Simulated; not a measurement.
# NbH: moving Nb off its site

NbH, I4/mmm, a = 3.214 Å, c = 3.969 Å (as given, not relaxed at this level: -7.5 GPa). The structure is a Materials Project entry; whether it is the stable form wasn't checked. The program: PBEsol, PAW, 420 eV, Γ-centred 20×20×20 mesh on 2 atoms, Gaussian smearing 0.15 eV; no spin polarisation.

```xyz
2
Lattice="-1.6070 1.6070 1.9843 1.6070 -1.6070 1.9843 1.6070 1.6070 -1.9843" Properties=species:S:1:pos:R:3 pbc="T T T"
Nb    0.0000    0.0000    0.0000
H     0.0000    0.0000    1.9843
```

Atom 1 (Nb) moves by x along the unit vector (0.707, -0.707, 0.000), with its periodic images; all else is held. y is the free energy of the cell over the start, F the force along the path summed over the moved atoms. Symmetry makes y even in x.

| x (Å) | y (meV) | F (eV/Å) |
| --- | --- | --- |
| -0.200 | 4.28 | 0.10 |
| -0.100 | 0.06 | 0.01 |
| 0.000 | 0.00 | 0.00 |
| 0.025 | -0.02 | 0.00 |
| 0.050 | -0.05 | 0.00 |
| 0.075 | -0.05 | 0.00 |
| 0.125 | 0.39 | -0.02 |
| 0.150 | 1.08 | -0.04 |
| 0.175 | ? | ? |

Question: Fit y = c2 x² + c4 x⁴ to the energies of the other rows, give the force constant, and predict energy and force of the missing row.

Answer: Least squares on the rows shown. y = −27.76 x² + 3369 x⁴. The force constant is 2 c2 = -0.0555 eV/Å², negative: the site is a maximum along this line, for the cell as given, at -7.5 GPa (for all images moving together, not for a lone atom). The force −dy/dx at the missing row is -0.06 eV/Å (computed -0.06). At x = 0.175 the fit asked for gives 2.31 meV. The run gave 2.31 meV, the same to the digits shown.

Cost: 6 of the runs behind this (PBEsol single point; inputs of 2 atoms) took 2.3 to 5.6 s of wall time each (median 5.6 s), on one thread (processor not recorded). The program was a development build.
